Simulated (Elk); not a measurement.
# Pb in Elk: convergence with gmaxvr

Crystal: Pb.

```xyz
1
Lattice="-1.9797 1.9797 1.9797 1.9797 -1.9797 1.9797 1.9797 1.9797 -1.9797" Properties=species:S:1:pos:R:3 pbc="T T T"
Pb    0.0000    0.0000    0.0000
```

This isn't the form of Pb at room conditions, which is fcc.

```yaml
Program: Elk 11.2.3 (patched build)
Task: convergence study
Functional: PBE
Potentials_or_basis: APW+lo
rgkmax: 8
k_mesh: 9 × 9 × 9
Occupations: fermi-dirac, width 0.05 eV
Spin: no spin polarisation
```

These are the settings of the first run; the series varies gmaxvr, with any setting tied to it.

Hardware: 4 threads of AMD EPYC 9R45 96-Core Processor (Zen 5), with other jobs on the host.

```
gmaxvr  energy less the tightest run, at zero smearing (meV/atom)  SCF cycles  CPU time (s)  peak memory (GiB)
     8                                                      -0.04          17           6.3               0.09
    10                                                      -0.01          17           6.3               0.09
    12                                                       0.00          17           6.4               0.09
    14                                                       0.00          17           6.6                0.1
    16                                                       0.00          17           6.8               0.11
    20                                                       0.00          17           7.3               0.13
    24                                                       0.00          17           8.1               0.17
```

Against the tightest run, the energy stays within 1 meV/atom from 8 on. The tightest run that finished is the yardstick and may itself not be fully converged.

Caveat, for the tightest run too: some core charge leaks from the spheres. The run has no spin-orbit coupling, so splittings on Pb are missing.
